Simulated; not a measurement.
Crystal: SiNi3.

```xyz
4
Lattice="1.2928 0.7464 7.6620 -1.2928 0.7464 7.6620 0.0000 -1.4928 7.6620" Properties=species:S:1:pos:R:3 pbc="T T T"
Ni    0.0000    0.0000    5.8553
Ni    0.0000    0.0000   11.4930
Ni    0.0000    0.0000   17.1307
Si    0.0000    0.0000    0.0000
```

The cell comes from a database or a generator and needn't be the stable form of this composition.

Base run:

| Property | Result |
| --- | --- |
| Program | unnamed code |
| Functional | PBEsol |
| Potentials or basis | all-electron LAPW, scalar-relativistic |
| Cutoff | 303 eV |
| Density cutoff | 1211 eV |
| Basis error allowed | 0.001 eV/atom |
| k mesh | 12 × 12 × 12 |
| Occupations | fermi-dirac, width 0.05 eV |
| Spin | collinear spin, ferromagnetic start |
| Starting moments | [1.0, 1.0, 1.0, 0.0] μB |

Its results: pressure -6.3 GPa; net moment 0.48 μB per cell; site moments Ni +0.07, +0.36; Si -0.00 μB; largest force 0.060 eV/Å.

Q: After a change of settings the same cell gave: pressure -3.8 GPa; net moment 1.31 μB per cell; site moments Ni +0.25, +0.89; Si -0.00 μB; largest force 0.007 eV/Å. Which change was it?
A. basis error allowed from 0.001 eV/atom to 0.002 eV/atom; hubbard terms from none to Ni d U = 4 eV
B. functional from PBEsol to r2SCAN; basis error allowed from 0.001 eV/atom to 0.002 eV/atom
C. functional from PBEsol to LDA; basis error allowed from 0.001 eV/atom to 0.002 eV/atom
D. basis error allowed from 0.001 eV/atom to 0.002 eV/atom

A: B.

Not every run made on this cell is shown here.

Run times: 8 timed runs behind this (inputs of 4 atoms) took 87 s to 28 min of wall time each (median 7.5 min), on 4 threads of various Arm Neoverse and Intel Xeon processors. Among them: PBEsol band structure, 87 s; LDA band structure, 1.7 min; PBEsol single point, 1.8 min; r2SCAN band structure, 6.3 min. The times give a sense of scale, and aren't a controlled comparison. The hosts were shared with other jobs. The program was a development build.
